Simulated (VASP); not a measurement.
## GaAs in VASP: convergence with ENCUT

Input of the first run (ENCUT 400 eV); the others differ in this setting and in those tied to it:

File INCAR:

```
PREC     = Accurate       # precision mode
ENCUT    = 400            # plane-wave cutoff, eV
EDIFF    = 1E-6           # SCF threshold, eV
ISMEAR   = 0              # smearing method
SIGMA    = 0.02           # smearing width, eV
LREAL    = False          # projectors in reciprocal space
LASPH    = True           # aspherical terms in the spheres
NELM     = 80             # most SCF steps
ALGO     = Normal         # electronic algorithm
ISIF     = 2              # what is computed and relaxed
LWAVE    = False          # write WAVECAR
LCHARG   = False          # write CHGCAR
GGA      = PS             # functional
```

File KPOINTS:

```
regular mesh
0
Gamma
  6 6 6
```

Contents of POSCAR:

```
GaAs
1.0
    0.0000000000      2.8268500000      2.8268500000
    2.8268500000      0.0000000000      2.8268500000
    2.8268500000      2.8268500000      0.0000000000
As Ga
1 1
Direct
    0.7450170000      0.7508990000      0.7511000000
    0.0008110000     -0.0020210000     -0.0028530000
```

Potentials or basis: VASP PAW PBE potentials, release 64 (As, Ga_h).

The run is started by

```bash
$ cat potpaw_PBE.64/As/POTCAR potpaw_PBE.64/Ga_h/POTCAR > POTCAR
$ mpirun -np 1 vasp_std > vasp.out
```

The cell isn't the ideal one: atoms moved at random, drawn with an rms of 0.02 Å.

Hardware: 1 thread of Intel(R) Xeon(R) Platinum 8488C (Sapphire Rapids), on a shared host.

Problem. The values tried are 400 eV, 500 eV, 600 eV, 700 eV, 800 eV, 900 eV, 1000 eV, 1200 eV, loosest first. From which on does the pressure stay within 0.1 GPa of the tightest run that finished?

Solution. From 700 eV on.

| ENCUT | energy less the tightest run, at zero smearing (meV/atom) | pressure (GPa) | SCF cycles | CPU time (s) | peak memory (GiB) |
| --- | --- | --- | --- | --- | --- |
| 400 eV | 2.46 | - | 12 | 26 | 0.19 |
| 500 eV | 0.87 | 0.14 | 12 | 32 | 0.21 |
| 600 eV | 0.89 | 0.09 | 12 | 28 | 0.23 |
| 700 eV | 0.20 | 0.40 | 12 | 56 | 0.28 |
| 800 eV | 0.15 | 0.42 | 12 | 89 | 0.34 |
| 900 eV | 0.21 | 0.39 | 12 | 90 | 0.36 |
| 1000 eV | 0.08 | 0.41 | 12 | 110 | 0.4 |
| 1200 eV | 0.00 | 0.44 | 12 | 160 | 0.5 |

Against the tightest run, the energy stays within 1 meV/atom from 500 eV on. The tightest run that finished is the yardstick and may itself not be fully converged.

Caveat, for the tightest run too: the PAW data sets were made with another functional, which shifts forces and pressure a little.
